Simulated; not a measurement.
## BeCo: enthalpy under pressure, worked through

Computed with DFT r2SCAN, scalar-relativistic, plane waves, PAW. Run with 500 eV cutoff, 16×16×16 k-mesh, Gaussian smearing of 0.10 eV, collinear spin.

The relaxed crystal:

```
Be Co
1.0
     2.57286    0.00000    0.00000
     0.00000    2.57286    0.00000
     0.00000    0.00000    2.57286
Be Co
1 1
Direct
  0.00000 0.00000 0.00000
  0.50000 0.50000 0.50000
```

Cell and atoms were relaxed at each target pressure within the start's symmetry (Pm-3m), at zero temperature; other phases can be more stable under pressure. H = E + PV with P the target; E is the free energy at the smearing used, whose derivative the pressure is, per atom and counted from zero pressure. The mesh named is that at zero pressure; some other pressures ran on another.

With moments and this functional the run may sit in a state above the lowest one.

```csv
P (GPa),V (Å³/atom),E − E0 (meV),H − H0 (meV)
0,8.516,0.0,0.0
1,8.474,0.1,53.0
4,8.358,1.9,210.6
12,8.089,15.2,621.1
25,7.727,56.5,1262.2
50,7.198,178.5,2425.0
90,6.611,430.3,4144.2
```

Q: Thermodynamics gives dH/dP = V along a relaxed path. Integrate V over P by the trapezoid rule and compare with the computed enthalpies.

A: With 1 eV/Å³ = 160.22 GPa, each step adds the mean volume times ΔP / 160.22:
```csv
P (GPa),∫V dP (meV),H − H0 (meV),difference (meV)
1,53.0,53.0,0.0
4,210.6,210.6,0.0
12,621.2,621.1,0.2
25,1262.9,1262.2,0.7
50,2427.3,2425.0,2.3
90,4151.2,4144.2,7.0
```

V(P) curves upward, so the trapezoid rule runs high; integrating a smooth curve through the same points (P as a polynomial of degree 4 in ln V) puts that excess at about 7.9 meV at 90 GPa, against the 7.0 meV found.

Q: At 90 GPa, how much of the enthalpy change is stored energy and how much is the PV term?

A: E rises by 430 meV/atom and PV is 90 × 6.611 / 160.22 = 3714 meV/atom, so PV makes 90 % of ΔH. So between rival structures at high pressure a small difference in volume can outweigh the difference in energy: 1 % of this volume is worth 37.1 meV/atom at this pressure.

Q: What bulk modulus do the lowest pressures give?

A: From the pressures that the runs reached, -1.01 GPa (8.556 Å³) and 1.00 GPa (8.474 Å³), B = −ΔP/Δln V = 2.01 / 0.0096 = 210 GPa, a mean over that range.

Timing: 8 of the runs behind this (inputs of 2 atoms) took 39 to 88 s of wall time each (median 60 s), on one thread of Arm Neoverse V2 or Intel Xeon at 2.7 GHz. Of these: r2SCAN cell relaxation, 88 s. Launch command: `dft run input.yaml --threads 1 --pin off --max-ram 2560MiB --backend cpu --events-out ev --progress --plain --runs-dir out`. The hosts were shared with other jobs. The program was a development build.
